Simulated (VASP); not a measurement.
# CdAs2 (I4_122) in VASP: further runs

One crystal, CdAs2, is run at these levels: PBEsol, LDA; tasks: band structure, G0W0 quasiparticle levels.

All numbers are computed with VASP 6.6.1; they aren't measurements. Logs are shortened: lines on timing, memory, paths and dates and some standing lists are left out, and cuts for length are marked.

## 1. Starting point

Symmetry: I4_122, No. 98, tetragonal system. The conventional cell has a = 8.038 Å, b = 8.038 Å, c = 4.726 Å, α = 90.00°, β = 90.00°, γ = 90.00°. Cd (site symmetry 222) has 4 As at 2.72 Å as nearest neighbours. As (site symmetry 2) has 2 As at 2.44 Å and 2 Cd at 2.72 Å as nearest neighbours.

The cell is a database's computed one.

## 2. Band structure, PBEsol

POSCAR reads:

```
CdAs2
1.0
   -4.0190588514      4.0190588514      2.3628173524
    4.0190588514     -4.0190588514      2.3628173524
    4.0190588514      4.0190588514     -2.3628173524
Cd As
2 4
Direct
    0.0000000000      0.0000000000      0.0000000000
    0.7500000000      0.2500000000      0.5000000000
    0.4367069200      0.6250000000      0.3117069200
    0.8750000000      0.6867069200      0.3117069200
    0.3132930800      0.1250000000      0.6882930800
    0.3750000000      0.5632930800      0.6882930800
```

INCAR.step1 reads:

```
SYSTEM = CdAs2
PREC = Accurate
ENCUT = 520
EDIFF = 1E-7
ISMEAR = 0
SIGMA = 0.02
LREAL = .False.
LASPH = .True.
NELM = 100
ALGO = Normal
ISIF = 2
LWAVE = .False.
LCHARG = .True.
GGA = PS
NBANDS = 31
KPAR = 2
```

KPOINTS.step1 reads:

```
Automatic mesh
0
Gamma
  8 8 8
  0 0 0
```

INCAR.step2 reads:

```
SYSTEM = CdAs2
PREC = Accurate
ENCUT = 520
EDIFF = 1E-7
ISMEAR = 0
SIGMA = 0.05
LREAL = .False.
LASPH = .True.
NELM = 100
ALGO = Normal
ISIF = 2
LWAVE = .False.
LCHARG = .False.
GGA = PS
NBANDS = 31
ICHARG = 11
KPAR = 2
```

KPOINTS.step2 reads:

```
path GXMGZPNZ1M,XP
20
line-mode
reciprocal
 0.0000000000  0.0000000000  0.0000000000  G
 0.0000000000  0.0000000000  0.5000000000  X

 0.0000000000  0.0000000000  0.5000000000  X
-0.5000000000  0.5000000000  0.5000000000  M

-0.5000000000  0.5000000000  0.5000000000  M
 0.0000000000  0.0000000000  0.0000000000  G

 0.0000000000  0.0000000000  0.0000000000  G
 0.3364075280  0.3364075280 -0.3364075280  Z

 0.3364075280  0.3364075280 -0.3364075280  Z
 0.2500000000  0.2500000000  0.2500000000  P

 0.2500000000  0.2500000000  0.2500000000  P
 0.0000000000  0.5000000000  0.0000000000  N

 0.0000000000  0.5000000000  0.0000000000  N
-0.3364075280  0.6635924720  0.3364075280  Z1

-0.3364075280  0.6635924720  0.3364075280  Z1
-0.5000000000  0.5000000000  0.5000000000  M

 0.0000000000  0.0000000000  0.5000000000  X
 0.2500000000  0.2500000000  0.2500000000  P
```

Potentials or basis: VASP PAW PBE potentials, release 64 (Cd, As).

Run with:

```console
$ cat potpaw_PBE.64/Cd/POTCAR potpaw_PBE.64/As/POTCAR > POTCAR
$ cp INCAR.step1 INCAR
$ cp KPOINTS.step1 KPOINTS
$ mpirun -np 2 vasp_std > vasp.out
$ cp INCAR.step2 INCAR
$ cp KPOINTS.step2 KPOINTS
$ mpirun -np 2 vasp_std > vasp.out
```

OUTCAR:

```text
SYSTEM = CdAs2
   PREC = Accurate
   ENCUT = 520
   EDIFF = 1E-7
   ISMEAR = 0
   LREAL = .False.
   LASPH = .True.
   NELM = 100
   ISIF = 2
   GGA = PS
   ICHARG = 11

 ion  position               nearest neighbor table
   1  0.000  0.000  0.000-   3 2.72   4 2.72   5 2.72   6 2.72
   2  0.750  0.250  0.500-   6 2.72   4 2.72   5 2.72   3 2.72
   3  0.437  0.625  0.312-   4 2.44   6 2.44   2 2.72   1 2.72
   4  0.875  0.687  0.312-   3 2.44   5 2.44   1 2.72   2 2.72
   5  0.313  0.125  0.688-   6 2.44   4 2.44   1 2.72   2 2.72
   6  0.375  0.563  0.688-   5 2.44   3 2.44   1 2.72   2 2.72

  LATTYP: Found a body centered tetragonal cell.
 ALAT       =     8.0381177028
 C/A-ratio  =     0.5879031484

  Lattice vectors:

 A1 = (  -4.0190588514,   4.0190588514,   2.3628173524)
 A2 = (   4.0190588514,  -4.0190588514,   2.3628173524)
 A3 = (   4.0190588514,   4.0190588514,  -2.3628173524)

Analysis of symmetry for initial positions (statically):
=====================================================================
 Subroutine PRICEL returns:
 Original cell was already a primitive cell.

 Routine SETGRP: Setting up the symmetry group for a
 body centered tetragonal supercell.

 Subroutine GETGRP returns: Found  8 space group operations
 (whereof  4 operations were pure point group operations)
 out of a pool of 16 trial point group operations.

The static configuration has the point symmetry D_2 .
 The point group associated with its full space group is D_4 .

Analysis of symmetry for dynamics (positions and initial velocities):
=====================================================================
 Subroutine PRICEL returns:
 Original cell was already a primitive cell.

 Routine SETGRP: Setting up the symmetry group for a
 body centered tetragonal supercell.

 Subroutine GETGRP returns: Found  8 space group operations
 (whereof  4 operations were pure point group operations)
 out of a pool of 16 trial point group operations.

The dynamic configuration has the point symmetry D_2 .
 The point group associated with its full space group is D_4 .

 Subroutine INISYM returns: Found  8 space group operations
 (whereof  4 operations are pure point group operations),
 and found     1 'primitive' translations

----------------------------------------------------------------------------------------

                                     Primitive cell

  volume of cell :     152.6648
[... 93 lines left out ...]
   NSW    =      0    number of steps for IOM
   IBRION =     -1    ionic relax: 0-MD 1-quasi-New 2-CG
   NFREE  =      0    steps in history (QN), initial steepest desc. (CG)
   ISIF   =      2    stress and relaxation
   ISYM   =      2    0-nonsym 1-usesym 2-fastsym
   POTIM  = 0.5000    time-step for ionic-motion
   TEBEG  =    0.0;   TEEND  =   0.0 temperature during run
   PSTRESS=    0.0 pullay stress
   NELECT =      44.0000    total number of electrons
   NUPDOWN=      -1.0000    fix difference up-down
   EMIN   =  10.00;   EMAX   =-10.00  energy-range for DOS
   EFERMI =   0.00;   METHOD = LEGACY
   ISMEAR =     0;   SIGMA  =   0.05  broadening in eV -4-tet -1-fermi 0-gaus
   EFERMI_NEDOS =   21; number of points for ismear=-14 and -15
   IALGO  =     38    algorithm
   IMIX   =      4    mixing-type and parameters
     AMIX     =   0.40;   BMIX     =  1.00
     AMIX_MAG =   1.60;   BMIX_MAG =  1.00
  volume/ion in A,a.u.               =      25.44       171.71
  Fermi-wavevector in a.u.,A,eV,Ry     =   1.081383  2.043517 15.910498  1.169389
  Thomas-Fermi vector in A             =   2.217398
   LORBIT       =      0    0 simple, 1 ext, 2 COOP (PROOUT), +10 PAW based schemes
   GGA     = PS    functional components
   LHFCALC =     F    Hartree Fock is set to
   AEXX    =    0.0000 exact exchange contribution
   IVDW    =     0    specifies the selected vdW correction
   LEPSILON=     F    determine dielectric tensor
   LRPA    =     F    only Hartree local field effects (RPA)
 non-spin polarized calculation
 Gauss-broadening in eV      SIGMA  =   0.05
  energy-cutoff  :      520.00
  volume of cell :      152.66
 maximum number of plane-waves:      4146
 NGX is ok and might be reduce to    48

 number of electron      44.0000008 magnetization

 Free energy of the ion-electron system (eV)
  ---------------------------------------------------
  ext. energy  EPLUGINS =         0.00000000
  ---------------------------------------------------
  free energy    TOTEN  =       -22.16949752 eV

  energy without entropy =      -22.16945251  energy(sigma->0) =      -22.16947501

 E-fermi :   2.4612     XC(G=0):  -9.4726

 val. band max:        2.3702798208   @ k =  -0.5000   0.5000   0.5000
 cond. band min:       2.5553919845   @ k =   0.0000   0.0000   0.0000
 fundamental gap:      0.1851121637
 Fermi energy:         2.4611713390

 k-point     1 :       0.0000    0.0000    0.0000
  band No.  band energies     occupation
      1     -10.8366      2.00000
      2      -8.0977      2.00000
      3      -8.0977      2.00000
      4      -6.2898      2.00000
      5      -5.9887      2.00000
      6      -5.9621      2.00000
[... 805 lines left out ...]
     30       7.7018      0.00000
     31       7.9273      0.00000

 [... further k-points ...]

------------------------ aborting loop because EDIFF is reached ----------------------------------------

  FORCE on cell =-STRESS in cart. coord.  units (eV):
  Direction    XX          YY          ZZ          XY          YZ          ZX
  --------------------------------------------------------------------------------------
  -------------------------------------------------------------------------------------
  Total       -0.5919656     -0.5919656     -0.4074499      0.0000000      0.0000000      0.0000000
  in kB       -6.2125251     -6.2125251     -4.2760810      0.0000000      0.0000000      0.0000000
  external PRESSURE =      -5.5670437 kB  Pullay stress =       0.0000000 kB

 VOLUME and BASIS-vectors are now :
 -----------------------------------------------------------------------------
  energy-cutoff  :      520.00
  volume of cell :      152.66
      direct lattice vectors                 reciprocal lattice vectors
    -4.019058851  4.019058851  2.362817352     0.000000000  0.124407235  0.211611786
     4.019058851 -4.019058851  2.362817352     0.124407235  0.000000000  0.211611786
     4.019058851  4.019058851 -2.362817352     0.124407235  0.124407235  0.000000000

 POSITION                                       TOTAL-FORCE (eV/Angst)
 -----------------------------------------------------------------------------------
      0.00000      0.00000      0.00000        -0.000000     -0.000000     -0.000000
      0.00000      4.01906      1.18141        -0.000000     -0.000000      0.000000
      2.00953      0.49601      1.77211        -0.000000      0.184970      0.000000
      0.49601      2.00953      2.95352         0.184970     -0.000000      0.000000
      2.00953      3.52305     -0.59070        -0.000000     -0.184970      0.000000
      3.52305      2.00953      0.59070        -0.184970     -0.000000      0.000000
 -----------------------------------------------------------------------------------
    total drift:                                0.000000     -0.000000      0.000000

  FREE ENERGIE OF THE ION-ELECTRON SYSTEM (eV)
  ---------------------------------------------------
  free  energy   TOTEN  =       -22.1694975207 eV

  energy  without entropy=      -22.1694525060  energy(sigma->0) =      -22.16947501
```

It took 7.1 min on 2 MPI ranks of Intel Xeon Platinum 8488C (Sapphire Rapids), shared host; peak memory 0.79 GiB.

Results:

| Property | Result |
| --- | --- |
| Band gap on the k mesh | 0.19 eV, indirect (least direct gap 0.80 eV) |
| Band gap along the path | 0.19 eV, indirect (least direct gap 0.80 eV) |

Levels at the corners of the path, in eV from the valence-band top:
```
point  band 19  band 20  band 21  band 22  band 23  band 24  band 25  band 26
    Γ    -2.02    -2.01    -0.86    -0.86     0.19     2.90     3.18     3.18
    X    -1.92    -1.52    -1.27    -0.62     1.48     1.99     2.01     3.17
    X    -1.92    -1.52    -1.27    -0.62     1.48     1.99     2.01     3.17
    M    -0.82    -0.82    -0.43     0.00     0.80     1.61     1.61     2.77
    M    -0.82    -0.82    -0.43     0.00     0.80     1.61     1.61     2.77
    Γ    -2.02    -2.01    -0.86    -0.86     0.19     2.90     3.18     3.18
    Γ    -2.02    -2.01    -0.86    -0.86     0.19     2.90     3.18     3.18
    Z    -1.92    -0.83    -0.82    -0.73     0.21     2.26     3.09     3.09
    Z    -1.92    -0.83    -0.82    -0.73     0.21     2.26     3.09     3.09
    P    -1.96    -1.96    -0.61    -0.61     2.26     2.26     2.77     2.77
    P    -1.96    -1.96    -0.61    -0.61     2.26     2.26     2.77     2.77
    N    -2.29    -1.61    -1.16    -0.77     1.99     2.49     2.67     3.83
    N    -2.29    -1.61    -1.16    -0.77     1.99     2.49     2.67     3.83
   Z1    -1.92    -0.83    -0.82    -0.73     0.21     2.26     3.09     3.09
   Z1    -1.92    -0.83    -0.82    -0.73     0.21     2.26     3.09     3.09
    M    -0.82    -0.82    -0.43     0.00     0.80     1.61     1.61     2.77
    X    -1.92    -1.52    -1.27    -0.62     1.48     1.99     2.01     3.17
    P    -1.96    -1.96    -0.61    -0.61     2.26     2.26     2.77     2.77
```

Caveat: the log is that of the step along the path at fixed density, whose energy, stress, charges and moments have no meaning; the PAW data sets were made with another functional, which shifts forces and pressure a little.

## 3. G0W0 quasiparticle levels, LDA

POSCAR is that of step 2.

INCAR.step1 reads:

```
ALGO = Fast
EDIFF = 1E-8
ENCUT = 500
ISMEAR = 0
KPAR = 4
LASPH = T
LCHARG = F
LREAL = F
LWAVE = T
NELM = 100
PREC = Accurate
SIGMA = 0.01
```

INCAR.step2 reads:

```
ALGO = Exact
EDIFF = 1E-8
ENCUT = 500
ISMEAR = 0
ISTART = 1
KPAR = 4
LASPH = T
LCHARG = F
LOPTICS = T
LREAL = F
LWAVE = T
NBANDS = 442
NELM = 1
PREC = Accurate
SIGMA = 0.01
```

INCAR.step3 reads:

```
ALGO = EVGW0
EDIFF = 1E-8
ENCUT = 500
ENCUTGW = 120
ISMEAR = 0
ISTART = 1
KPAR = 4
LASPH = T
LCHARG = F
LREAL = F
LWAVE = F
NBANDS = 442
NBANDSGW = 30
NELMGW = 1
NOMEGA = 50
PREC = Accurate
PRECFOCK = Fast
SIGMA = 0.01
```

KPOINTS reads:

```
k-points
0
Gamma
  4 4 4
```

Potentials or basis: VASP PAW LDA potentials, release 64 (Cd_GW, As_GW).

Run with:

```console
$ cat potpaw_LDA.64/Cd_GW/POTCAR potpaw_LDA.64/As_GW/POTCAR > POTCAR
$ cp INCAR.step1 INCAR
$ mpirun -np 4 vasp_std > vasp.out
$ cp INCAR.step2 INCAR
$ mpirun -np 4 vasp_std > vasp.out
$ cp INCAR.step3 INCAR
$ mpirun -np 4 vasp_std > vasp.out
```

OUTCAR:

```text
EDIFF = 1E-8
   ENCUT = 500
   ENCUTGW = 120
   ISMEAR = 0
   ISTART = 1
   LASPH = T
   LREAL = F
   NELMGW = 1
   PREC = Accurate
   PRECFOCK = Fast

 ion  position               nearest neighbor table
   1  0.000  0.000  0.000-   3 2.72   4 2.72   5 2.72   6 2.72
   2  0.750  0.250  0.500-   6 2.72   4 2.72   5 2.72   3 2.72
   3  0.437  0.625  0.312-   4 2.44   6 2.44   2 2.72   1 2.72
   4  0.875  0.687  0.312-   3 2.44   5 2.44   1 2.72   2 2.72
   5  0.313  0.125  0.688-   6 2.44   4 2.44   1 2.72   2 2.72
   6  0.375  0.563  0.688-   5 2.44   3 2.44   1 2.72   2 2.72

  LATTYP: Found a body centered tetragonal cell.
 ALAT       =     8.0381177028
 C/A-ratio  =     0.5879031484

  Lattice vectors:

 A1 = (  -4.0190588514,   4.0190588514,   2.3628173524)
 A2 = (   4.0190588514,  -4.0190588514,   2.3628173524)
 A3 = (   4.0190588514,   4.0190588514,  -2.3628173524)

Analysis of symmetry for initial positions (statically):
=====================================================================
 Subroutine PRICEL returns:
 Original cell was already a primitive cell.

[... 137 lines left out ...]
   IMIX   =      4    mixing-type and parameters
     AMIX     =   0.40;   BMIX     =  1.00
     AMIX_MAG =   1.60;   BMIX_MAG =  1.00
  volume/ion in A,a.u.               =      25.44       171.71
  Fermi-wavevector in a.u.,A,eV,Ry     =   1.081383  2.043517 15.910498  1.169389
  Thomas-Fermi vector in A             =   2.217398
   LORBIT       =      0    0 simple, 1 ext, 2 COOP (PROOUT), +10 PAW based schemes
   GGA     = CA    functional components
   LHFCALC =     T    Hartree Fock is set to
   PRECFOCK=fast      Normal, Fast or Accurate (Low or Medium for compatibility)
   ENCUT4O =  -1.0   cutoff for four orbital integrals eV
   NKREDX  =     1    reduce k-point grid by
   NKREDY  =     1    reduce k-point grid by
   NKREDZ  =     1    reduce k-point grid by
   AEXX    =    1.0000 exact exchange contribution
   HFSCREEN=    0.0000 screening length (either q_TF or 0.3 A-1)
   HFSCREENC=   0.0000 screening length for correlation (either q_TF or 0.3 A-1)
   ENCUTFOCK=  -1.0 apply spherical cutoff to Coloumb kernel
   IVDW    =     0    specifies the selected vdW correction
   LEPSILON=     F    determine dielectric tensor
   LRPA    =     F    only Hartree local field effects (RPA)
   LRPAFORCE           =     F    calculate RPA forces
   ENCUTGW             = 120.0    cutoff for response function in eV
   ENCUTGWSOFT         =  96.0    soft cutoff for Coulomb kernel in GW response function in eV
   ENCUTLF             =  -1.0    cutoff for local field effects
   NELMGW              =     1    number of iterations in solving QP/BSE equation
   NELMHF              =     1    number of iterations in the inner HF iteration
   NKREDLFX            =     1    NKREDLFY  =   1   NKREDLFZ  =   1
 non-spin polarized calculation
 Gauss-broadening in eV      SIGMA  =   0.01
  energy-cutoff  :      500.00
  volume of cell :      152.66
 maximum number of plane-waves:      3893
 NGX is ok and might be reduce to    48
  NGX = 28; NGY = 28; NGZ = 28
   NGX = 23   NGY = 23   NGZ = 23
 maximum number of plane-waves:       476
 NGX is ok and might be reduce to    28

 QP shifts <psi_nk| G(iteration)W_0 |psi_nk>: iteration 1
 for sc-GW calculations column KS-energies equals QP-energies in previous step
 and V_xc(KS)=  KS-energies - (<T + V_ion + V_H > + <T+V_H+V_ion>^1  + <V_x>^1)

 k-point   1 :       0.0000    0.0000    0.0000
  band No.  KS-energies  QP-energies   sigma(KS)   V_xc(KS)     V^pw_x(r,r')   Z            occupation Imag(sigma)

      1      -9.9846      -9.9644     -11.6641     -11.6963     -18.5014       0.6245       2.0000       1.0054
      2      -7.2622      -7.3438     -12.4838     -12.3588     -18.1101       0.6531       2.0000       0.6562
      3      -7.2622      -7.3438     -12.4838     -12.3588     -18.1101       0.6531       2.0000       0.6562
      4      -5.4545      -6.5994     -16.2104     -14.4857     -21.4962       0.6638       2.0000       0.2285
      5      -5.1486      -6.6046     -17.1493     -14.9913     -22.3828       0.6747       2.0000       0.1422
      6      -5.1241      -6.6100     -17.5169     -15.3102     -22.8774       0.6733       2.0000       0.1618
[... 430 lines left out ...]
     29       6.4948       6.7168      -9.1164      -9.4083      -4.9615       0.7605       0.0000      -0.1156
     30       9.3500       9.6121      -9.3284      -9.6900      -4.2133       0.7249       0.0000      -0.2356
```

OUTCAR.step1:

```text
EDIFF = 1E-8
   ENCUT = 500
   ISMEAR = 0
   LASPH = T
[... 604 lines left out ...]
      2.00953      0.49601      1.77211         0.000000     -0.065817     -0.000000
      0.49601      2.00953      2.95352        -0.065817     -0.000000     -0.000000
      2.00953      3.52305     -0.59070         0.000000      0.065817      0.000000
      3.52305      2.00953      0.59070         0.065817     -0.000000      0.000000
 -----------------------------------------------------------------------------------
    total drift:                               -0.000000      0.000000     -0.000000

  FREE ENERGIE OF THE ION-ELECTRON SYSTEM (eV)
  ---------------------------------------------------
  free  energy   TOTEN  =       -24.7753209746 eV

  energy  without entropy=      -24.7753209746  energy(sigma->0) =      -24.77532097
```

OUTCAR.step2:

```text
EDIFF = 1E-8
   ENCUT = 500
   ISMEAR = 0
   ISTART = 1
[... 1042 lines left out ...]
  --------------------------------------------------------------------------------------------------------------
     0.00000    15.76980    15.76980    24.29762     0.00000     0.00000     0.00000
     1.42529    18.38196    18.38196    19.80480     0.00000     0.00000     0.00000
     2.85058     5.16238     5.16238    -2.06917    -0.00000     0.00000     0.00000
     4.27587    -3.71427    -3.71427    -3.49615    -0.00000     0.00000     0.00000
     5.70115    -3.74685    -3.74685    -2.40683    -0.00000     0.00000     0.00000
     7.12644    -2.88891    -2.88891    -2.50712    -0.00000     0.00000     0.00000
[... 92 lines left out ...]
   139.67828     0.97402     0.97402     0.97354    -0.00000     0.00000     0.00000
   141.10357     0.97460     0.97460     0.97414    -0.00000     0.00000     0.00000
```

Wall time 64 min (4 MPI ranks of Intel Xeon Platinum 8488C (Sapphire Rapids), shared host); peak memory 4.5 GiB.

Results:

```
Band gap on the k mesh, mean-field level : 0.13 eV, indirect (least direct gap 0.75 eV)
Quasiparticle gap                        : 0.53 eV
Least direct quasiparticle gap           : 1.21 eV
```

Caveat: bands, screening cutoff and mesh are small and nothing is extrapolated, so the quasiparticle values aren't converged. A k mesh can miss the band edges.
